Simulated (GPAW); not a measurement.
GaAs:

```
As Ga
1.0
     3.99359    0.00000    0.00000
    -1.99680    3.45855    0.00000
     0.00000    0.00000    6.58611
As Ga
2 2
Direct
  0.66667 0.33333 0.87402
  0.33333 0.66667 0.37402
  0.66667 0.33333 0.49998
  0.33333 0.66667 0.99998
```

Measurements of this composition are mostly on another form, of space group No. 216.

* Program: GPAW 26.7.0
* Task: relaxation of cell and atoms
* Functional: revPBE
* Dispersion: D3
* Potentials or basis: the program's PAW data sets (release 1.2.1) made for this functional
* Cutoff: 600 eV
* Basis: pw
* k mesh: 6 × 6 × 3
* Occupations: fermi-dirac, width 0.05 eV
* Spin: no spin polarisation

At the start: pressure 2.5 GPa; volume 22.74 Å³/atom.

Q: Where does the relaxation end?

A: Over 6 steps the energy falls by 5.7 meV/atom and the volume is 23.51 Å³/atom (+3.4 %); space group P6_3mc (No. 186, to 0.05 Å).

The path:
```tsv
step	energy change (eV)	largest force (eV/Å)	pressure (GPa)	volume (Å³)
1	0.0000	0.0571	2.46	90.97
2	-0.0051	0.0390	2.16	91.31
3	-0.0225	0.0574	0.17	93.78
4	-0.0227	0.0441	0.05	93.94
5	-0.0230	0.0128	-0.03	94.07
6	-0.0230	0.0022	-0.01	94.04
```

Final structure:
```
As Ga
1.0
     4.03642    0.00000    0.00000
    -2.01821    3.49564    0.00000
     0.00000    0.00000    6.66508
As Ga
2 2
Direct
  0.66667 0.33333 0.87360
  0.33333 0.66667 0.37361
  0.66667 0.33333 0.50039
  0.33333 0.66667 0.00039
```

Caveat: the real-space grid changes only in steps as the cell moves.

Run time: the revPBE+D3 cell relaxation behind this (4 atoms in its input) took 43 s of wall time on one thread of Intel Xeon 6975P-C (Granite Rapids). The host was shared with other jobs, which can slow a run.
